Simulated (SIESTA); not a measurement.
Crystal: HfB.

```xyz
2
Lattice="0.0000 2.3100 2.3100 2.3100 0.0000 2.3100 2.3100 2.3100 0.0000" Properties=species:S:1:pos:R:3 pbc="T T T"
Hf    2.3100    2.3100    2.3100
B     0.0000    0.0000    0.0000
```

| Property | Result |
| --- | --- |
| Program | SIESTA 5.4.2 |
| Task | single point |
| Functional | PBE |
| Potentials or basis | PseudoDojo 0.4 standard (PBE files) |
| Basis | DZP (energy shift 0.002 Ry) |
| Grid cutoff | 800 Ry |
| Energy shift | 0.002 Ry |
| k mesh | 10 × 10 × 10 |
| Occupations | fermi-dirac, width 0.05 eV |
| Spin | no spin polarisation |

On this cell: pressure 31.8 GPa; largest force zero by symmetry; band gap on the k mesh none (metal or under the smearing width).

The same run follows on a disturbed copy (atoms moved at random, drawn with an rms of 0.05 Å):

```
Hf B
1.0
     0.00000    2.31000    2.31000
     2.31000    0.00000    2.31000
     2.31000    2.31000    0.00000
Hf B
1 1
Direct
  0.49679 0.51141 0.50846
  0.99035 0.99461 0.99282
```

**Question.** What changes?

**Answer.** The energy (extrapolated to zero smearing) moves by +32.1 meV/atom; pressure 32.5 GPa; largest force 1.252 eV/Å; band gap on the k mesh none (metal or under the smearing width).

Forces in eV/Å, atoms in the order of the input:
```
Hf  -0.898 -0.600 -0.632
B    0.898  0.600  0.633
```

Stress tensor (GPa, compression positive):
```
33.13 -0.57 -0.60
-0.57 32.19 -0.39
-0.60 -0.39 32.27
```

Caveats: semicore shells carry a single zeta, which can move pressures by several GPa and volumes by a few percent; the basis of atomic orbitals isn't converged, which shifts pressures, moduli and gaps; the pressure on the cell as given is tens of GPa (some runs).

Timing: of two timed runs behind this (PBE single point; inputs of 2 atoms), the shorter took 2 min of wall time and the longer 2.1 min, on one thread of Arm Neoverse V2. Launch command: `siesta < HfB.fdf > HfB.out 2>&1`. The hosts were shared, so the times are rough.
